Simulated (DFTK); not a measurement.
# CrB2 (P6/mmm) in DFTK: reference runs

How does CrB2 come out in PBEsol? The cell is run as given.

Program: DFTK 0.8.2. These are calculated values, not measurements. Logs are shortened: lines on timing, memory, paths and dates and some standing lists are left out, and cuts for length are marked.

## 1. The crystal as given

It takes space group P6/mmm (No. 191, hexagonal). Conventional cell: a = 2.970 Å, b = 2.970 Å, c = 3.070 Å, α = 90.00°, β = 90.00°, γ = 120.00°. Cr (site symmetry 6/mmm) is surrounded by 12 B at 2.30 Å. Around B (site symmetry -6m2) lie 3 B at 1.71 Å.

## 2. Single point, PBEsol, collinear spin, ferromagnetic start

run.jl

```julia
using DFTK
using PseudoPotentialData
using Unitful, UnitfulAtomic
using LinearAlgebra, Printf
include("save.jl")
disable_threading()

# lattice vectors are the columns
lattice = austrip(1u"Å") * [          2.97         -1.485            0.0;
                      0.0   2.5720954492            0.0;
                      0.0            0.0           3.07]
symbols   = [:Cr, :B, :B]
positions = [[0.0, 0.0, 0.0],
             [0.6666666667, 0.3333333333, 0.5],
             [0.3333333333, 0.6666666667, 0.5]]
pseudopotentials = PseudoFamily("dojo.nc.sr.pbesol.v0_4_1.standard.upf")
elements = Dict(s => ElementPsp(s, pseudopotentials) for s in unique(symbols))
atoms    = [elements[s] for s in symbols]
magnetic_moments = [3.0, 0.0, 0.0]

build_model(lattice, positions; symmetries=true) =
    model_DFT(lattice, atoms, positions;
              functionals=PBEsol(),
              magnetic_moments,
              spin_polarization=:collinear,
              temperature=austrip(0.05u"eV"),
              smearing=Smearing.FermiDirac(),
              symmetries)
Ecut  = 47.0  # hartree
kgrid = [10, 10, 9]
tol   = 1e-6
to_GPa = ustrip(uconvert(u"GPa", 1u"hartree/bohr^3"))

model = build_model(lattice, positions)
basis = PlaneWaveBasis(model; Ecut, kgrid)
display(basis)
scfres = self_consistent_field(basis;
                               tol,
                               ρ=guess_density(basis, magnetic_moments),
                               nbandsalg=AdaptiveBands(model; n_bands_converge=16))
display(scfres.energies)
@printf "Fermi level: %.6f eV\n" ustrip(auconvert(u"eV", something(scfres.εF, NaN)))
forces = compute_forces_cart(scfres)
println("Forces (eV/Å)")
for (s, f) in zip(symbols, forces)
    @printf "%-3s %12.6f %12.6f %12.6f\n" s ustrip.(auconvert.(u"eV/Å", f))...
end
stress = compute_stresses_cart(scfres)
println("Stress (GPa)")
display(round.(stress * to_GPa; digits=4))
@printf "Total moment: %.4f μB\n" sum(spin_density(scfres.ρ)) * scfres.basis.dvol
println("Levels at the first k-point (eV): ", round.(ustrip.(auconvert.(u"eV", scfres.eigenvalues[1][1:scfres.n_bands_converge])); digits=4))
save_scf!(scfres; forces, stress)
```

Potentials or basis: dojo.nc.sr.pbesol.v0_4_1.standard.upf (PBEsol).

Launch:

```sh
julia --threads=1 run.jl  # save.jl only writes the numbers to a file and isn't shown; printed stress counts tension as positive; times include loading and compiling
```

What it wrote:

```text
PlaneWaveBasis discretization:

    Ecut                 : 47.0 Ha
    fft_size             : (40, 40, 40), 64000 total points
    kgrid                : MonkhorstPack([10, 10, 9])
    num.   red. kpoints  : 900
    num. irred. kpoints  : 70

    Discretized Model(gga_x_pbe_sol+gga_c_pbe_sol, 3D):
        lattice (in Bohr)    : [5.61249   , -2.80624  , 0         ]
                               [0         , 4.86056   , 0         ]
                               [0         , 0         , 5.80146   ]
        unit cell volume     : 158.26 Bohr³

        atoms                : B₂Cr
        pseudopot. family    : PseudoFamily("dojo.nc.sr.pbesol.v0_4_1.standard.upf")

        num. electrons       : 20
        spin polarization    : collinear
        temperature          : 0.0018375 Ha
        smearing             : DFTK.Smearing.FermiDirac()

        terms                : Kinetic()
                               AtomicLocal()
                               AtomicNonlocal()
                               Ewald(nothing)
                               PspCorrection()
                               Hartree()
                               Xc(gga_x_pbe_sol, gga_c_pbe_sol)
                               Entropy()
n     Energy            log10(ΔE)   log10(Δρ)   Magnet   |Magn|   Diag   Δtime
---   ---------------   ---------   ---------   ------   ------   ----   ------
  1   -93.82170828294                   -0.22    1.027    1.109    4.9    34.0s
  2   -94.72783343439       -0.04       -0.70    1.484    1.592    3.0    23.6s
  3   -94.81479908868       -1.06       -1.31    1.422    1.588    3.7    27.0s
  4   -94.81512969097       -3.48       -1.58    1.383    1.515    2.0    19.5s
  5   -94.81587192001       -3.13       -1.97    1.358    1.484    1.8    18.2s
  6   -94.81591560018       -4.36       -2.42    1.342    1.461    1.8    18.9s
  7   -94.81592324354       -5.12       -2.88    1.335    1.451    1.8    19.5s
  8   -94.81592368249       -6.36       -3.46    1.332    1.448    1.9    16.1s
  9   -94.81592372676       -7.35       -3.69    1.332    1.446    2.5    21.1s
 10   -94.81592377185       -7.35       -3.96    1.331    1.445    1.2    13.9s
 11   -94.81592378403       -7.91       -4.38    1.331    1.445    1.8    18.6s
 12   -94.81592378522       -8.92       -5.15    1.330    1.445    2.1    20.1s
 13   -94.81592378530      -10.11       -5.60    1.330    1.445    2.8    24.7s
 14   -94.81592378529   +  -11.19       -6.00    1.330    1.445    2.1    18.4s
 15   -94.81592378529      -11.28       -6.36    1.330    1.445    1.6    17.8s
Energy breakdown (in Ha):
    Kinetic             42.8260117
    AtomicLocal         -72.6815396
    AtomicNonlocal      -6.5270134
    Ewald               -68.1829920
    PspCorrection       2.9894592
    Hartree             22.3654586
    Xc                  -15.6047189
    Entropy             -0.0005893

    total               -94.815923785294
Fermi level: 12.430265 eV
Forces (eV/Å)
Cr      0.000000    -0.000000    -0.000000
B      -0.000000     0.000000     0.000000
B       0.000000    -0.000000     0.000000
Stress (GPa)
3×3 StaticArraysCore.SMatrix{3, 3, Float64, 9} with indices SOneTo(3)×SOneTo(3):
  7.7932   0.0      0.0
 -0.0      7.7932   0.0
 -0.0     -0.0     13.1266
Total moment: 1.3304 μB
Levels at the first k-point (eV): [-60.0253, -31.5776, -31.4279, -31.4279, -2.3253, 8.5494, 8.5494, 8.6619, 9.6244, 11.8927, 11.8927, 14.5101, 14.5101, 17.6548, 17.6548, 19.6984]
```

Wall time 9.7 min (1 thread of Intel Xeon Platinum 8488C (Sapphire Rapids), shared host); peak memory 2.5 GiB.

What came out:

| Quantity | Value |
| --- | --- |
| Free energy | -2580.0727 eV |
| Pressure | -9.6 GPa |
| Band gap on the k mesh | none (metal or under the smearing width) |
| Net moment | 1.33 μB per cell |
| Absolute moment | 1.44 μB per cell |
| Site moments | Cr +1.36; B -0.02 μB |

Caveat: a cell with one magnetic atom can't hold antiferromagnetic order, which such compounds often take.
